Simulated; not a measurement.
RbCaH3: what changed settings do

The reference input for the program (plane-wave DFT with PAW):

```yaml
crystal:
  lattice:
    - [4.547, 0.0, 0.0]
    - [0.0, 4.547, 0.0]
    - [0.0, 0.0, 4.547]
  atoms:
    - { symbol: Rb, position: [0.0, 0.0, 0.0] }
    - { symbol: Ca, position: [0.5, 0.5, 0.5] }
    - { symbol: H, position: [0.0, 0.5, 0.5] }
    - { symbol: H, position: [0.5, 0.0, 0.5] }
    - { symbol: H, position: [0.5, 0.5, 0.0] }
basis:
  ecutwfc: 420
kpoints:
  mp_grid: { grid: [4, 4, 4] }
hamiltonian:
  xc: pbe
scf:
  occupations: { method: gaussian, width: 0.1 }
output:
  forces: true
  stress: true
  eigenvalues: true
```

Command:

```bash
dft run input.yaml --threads 1 --pin off --max-ram 1331MiB --backend cpu --events-out ev --progress --plain --runs-dir out
```

The run converges in 6 SCF iterations on 10 irreducible k-points: pressure -0.12 GPa, gap on the sampled k-points 3.28 eV.

The inputs are trials, many of them unsound on purpose. Their numbers show the effect of the settings and aren't properties of the material. Each trial's input is given as a difference from the reference's; energies are extrapolated to zero smearing where there is one, and pressure is positive in compression.

**Question.** Trial 1:

```diff
 crystal:
   atoms:
-    - { symbol: Rb, position: [0.0, 0.0, 0.0] }
-    - { symbol: Ca, position: [0.5, 0.5, 0.5] }
-    - { symbol: H, position: [0.0, 0.5, 0.5] }
-    - { symbol: H, position: [0.5, 0.0, 0.5] }
-    - { symbol: H, position: [0.5, 0.5, 0.0] }
+    - { symbol: Rb, position: [0.476, 0.972, 0.824] }
+    - { symbol: Ca, position: [0.976, 1.472, 1.324] }
+    - { symbol: H, position: [0.476, 1.472, 1.324] }
+    - { symbol: H, position: [0.976, 0.972, 1.324] }
+    - { symbol: H, position: [0.976, 1.472, 0.824] }
 basis:
-  ecutwfc: 420
+  ecutwfc: "12 Ha"
 hamiltonian:
+  dispersion: rvv10
 scf:
-  occupations: { method: gaussian, width: 0.1 }
+  occupations: { method: fixed }
+  lower_state_search: "off"
+  max_iter: 20
 output:
+  efg: {}
```

How does this run end?

**Answer.** The program refuses the input:

```text
Error: inconsistent input (hamiltonian.dispersion, hamiltonian.xc): `dispersion: rvv10` has no transferable b for PBE exchange — Sabatini et al. (2013) fitted b=6.3 to rPW86, and the PBE refits of Peng & Perdew (2017) are task-dependent (b=6.6 S22 / b=10.0 layered). Use `xc: {exchange: rpw86 …
```

Next try, with these keys changed back:

```diff
 hamiltonian:
-  dispersion: rvv10
```

The run converges in 6 SCF iterations on 10 irreducible k-points: energy 6.98 meV per atom above the reference, pressure -0.10 GPa, gap on the sampled k-points 3.28 eV. It warns that the cutoff lies under the recommended one, 420 eV for these potentials; that field gradients leave spin–orbit coupling out.

**Question.** Trial 2:

```diff
 basis:
-  ecutwfc: 420
+  ecutwfc: high
 kpoints:
-  mp_grid: { grid: [4, 4, 4] }
+  mp_grid: { grid: [2, 1, 1] }
 scf:
-  occupations: { method: gaussian, width: 0.1 }
+  occupations: { method: methfessel_paxton, width: "0.1 eV/atom" }
+  mixing: { beta: 0.044 }
+  initial_density: { chi_scale: 0, normalization: atom }
+  max_iter: 63
+accuracy: medium
```

What does the program give?

**Answer.** The program refuses the input:

```text
Error: YAML parse error: error: line 13 column 12: expected `<number> [<unit>]`, got `high`
```

Next try, with these keys changed back:

```diff
 basis:
-  ecutwfc: high
+  ecutwfc: 420
```

The program refuses the input:

```text
Error: YAML parse error: error: line 19 column 52: unknown unit factor `eV/atom`
```

Next try, with these keys changed back:

```diff
 scf:
-  occupations: { method: methfessel_paxton, width: "0.1 eV/atom" }
+  occupations: { method: gaussian, width: 0.1 }
```

The run converges in 8 SCF iterations on 2 irreducible k-points: energy 345 meV per atom below the reference, pressure -4.23 GPa, gap on the sampled k-points 5.91 eV. It warns that the mesh lowers the symmetry.

**Question.** Trial 3:

```diff
 crystal:
+  symmetry: { detect: true }
 basis:
-  ecutwfc: 420
+  ecutwfc: 500
 kpoints:
-  mp_grid: { grid: [4, 4, 4] }
+  mp_grid: { kspacing: 0.66 }
 hamiltonian:
-  xc: pbe
+  xc: r2scan
```

How does this run end?

**Answer.** The run converges in 6 SCF iterations on 4 irreducible k-points: pressure -0.54 GPa, gap on the sampled k-points 4.62 eV.

**Question.** Trial 4:

```diff
 basis:
-  ecutwfc: 420
+  ecutwfc: "25 Ry"
+  xc_grid: 3
 kpoints:
-  mp_grid: { grid: [4, 4, 4] }
+  mp_grid: { grid: [1, 1, 1] }
 hamiltonian:
-  xc: pbe
+  xc: lda
 scf:
+  n_extra_bands: 1
```

How does this run end?

**Answer.** The run converges in 6 SCF iterations on 1 irreducible k-point: pressure -10.23 GPa, gap on the sampled k-points 6.58 eV. It warns that the cutoff lies under the recommended one, 420 eV for these potentials.

**Question.** Trial 5 (one atom moved):

```diff
 crystal:
   atoms:
-    - { symbol: Rb, position: [0.0, 0.0, 0.0] }
+    - { symbol: Rb, position: [0.0439850451, 0.0, 0.0] }
 basis:
-  ecutwfc: 420
+  ecutwfc: 190
 scf:
-  occupations: { method: gaussian, width: 0.1 }
+  occupations: { method: cold, width: 0.0074 }
+  algorithm: direct_min
+  max_iter: 84
 output:
+  dos: {}
```

How does this run end?

**Answer.** The run converges in 7 SCF iterations on 18 irreducible k-points: energy 543 meV per atom above the reference, pressure 0.10 GPa (unreliable at so low a cutoff), largest force 0.186 eV/Å (unreliable too), gap on the sampled k-points 3.38 eV. It warns that the cutoff lies under the recommended one, 420 eV for these potentials.

**Question.** Trial 6:

```diff
 crystal:
+  symmetry: { time_reversal: false }
 basis:
-  ecutwfc: 420
+  ecutwfc: "21 Ha"
+  ecutrho_ratio: 3
 kpoints:
-  mp_grid: { grid: [4, 4, 4] }
+  mp_grid: { kspacing: 0.98 }
 hamiltonian:
-  xc: pbe
+  xc: pbesol
 scf:
-  occupations: { method: gaussian, width: 0.1 }
+  occupations: { method: tetrahedron }
+  max_iter: 30
+  convergence: { dr2_threshold: "1e-4 eV" }
+magnetisation:
+  spin_polarized: true
```

What happens?

**Answer.** The program refuses the input:

```text
Error: YAML parse error: error: line 28 column 1: unknown field `magnetisation`, expected one of crystal, accuracy, basis, kpoints, hamiltonian, magnetization, projection, total_charge, correlation, batch, efield, external_charges, scf, relax, neb, saddle, md, ramp, phonons, dielectric, real_time …
```

Next try, without the unknown key:

```diff
-magnetisation:
-  spin_polarized: true
```

The program refuses the input:

```text
Error: inconsistent input (crystal.symmetry.time_reversal, crystal.symmetry.detect): time_reversal: false is refused where crystal.symmetry.detect is not typed false — with detection left on, false cannot take time reversal from the run: detection, or the section that takes its place, decides whether it is kept …
```

Next try, with these keys changed back:

```diff
 crystal:
-  symmetry: { time_reversal: false }
```

The run converges in 4 SCF iterations on 4 irreducible k-points: pressure -0.69 GPa, gap on the sampled k-points 3.08 eV. It warns that the printed bands weren't solved further after the SCF; that the SCF threshold is loose for the forces; that the SCF threshold is loose for the stress; that forces and stress under tetrahedra may miss the energy's slope.